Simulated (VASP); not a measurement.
# Ag3Pt4 in VASP: the effect of Hubbard term

Crystal: Ag3Pt4, a slab with vacuum.

```
CELL_PARAMETERS angstrom
2.79535 0.00000 0.00000
-1.39767 2.42084 0.00000
0.00000 0.00000 29.23949
ATOMIC_POSITIONS crystal
Pt 0.33333 0.66667 0.25650
Pt 0.00000 0.00000 0.41883
Pt 0.66667 0.33333 0.58117
Pt 0.33333 0.66667 0.74350
Ag 0.66667 0.33333 0.33767
Ag 0.33333 0.66667 0.50000
Ag 0.00000 0.00000 0.66233
```

Alike in all runs:

| Item | Value |
| --- | --- |
| Program | VASP 6.6.1 |
| Task | single point |
| Functional | PBEsol |
| Potentials or basis | VASP PAW PBE potentials, release 64 (Pt, Ag) |
| Cutoff | 520 eV |
| k mesh | 8 × 8 × 1 |
| Occupations | fermi-dirac, width 0.05 eV |
| Spin | no spin polarisation |
| Dipole correction | yes |
| Further INCAR settings | ALGO = Fast; EDIFF = 1e-06 |

Problem. One run gave: largest force 0.93 eV/Å. Which Hubbard term did it use?
A. Ag d U = 6 eV, Pt d U = 6 eV
B. Ag d U = 2 eV, Pt d U = 2 eV
C. Ag d U = 3 eV, Pt d U = 3 eV
D. Ag d U = 5 eV, Pt d U = 5 eV
E. Ag d U = 8 eV, Pt d U = 8 eV

Solution. E.

```tsv
Hubbard term	largest force (eV/Å)
Ag d U = 2 eV, Pt d U = 2 eV	0.42
Ag d U = 3 eV, Pt d U = 3 eV	0.49
Ag d U = 4 eV, Pt d U = 4 eV	0.56
Ag d U = 5 eV, Pt d U = 5 eV	0.64
Ag d U = 6 eV, Pt d U = 6 eV	0.73
Ag d U = 8 eV, Pt d U = 8 eV	0.93
```

Caveats: the PAW data sets were made with another functional, which shifts forces and pressure a little; U without spin polarisation on a metal has little footing; the U is typed as a test and isn't derived for this compound.

Not every run made on this cell is shown here.

Time and hardware: 6 timed runs behind this (PBEsol+U single point; inputs of 7 atoms) took 3.6 to 4.6 min of wall time each (median 4.1 min), on one MPI rank of Intel Xeon Platinum 8375C (Ice Lake). Launch command: `mpirun -np 1 vasp_std > vasp.out`. The hosts were shared with other jobs, which can slow a run.
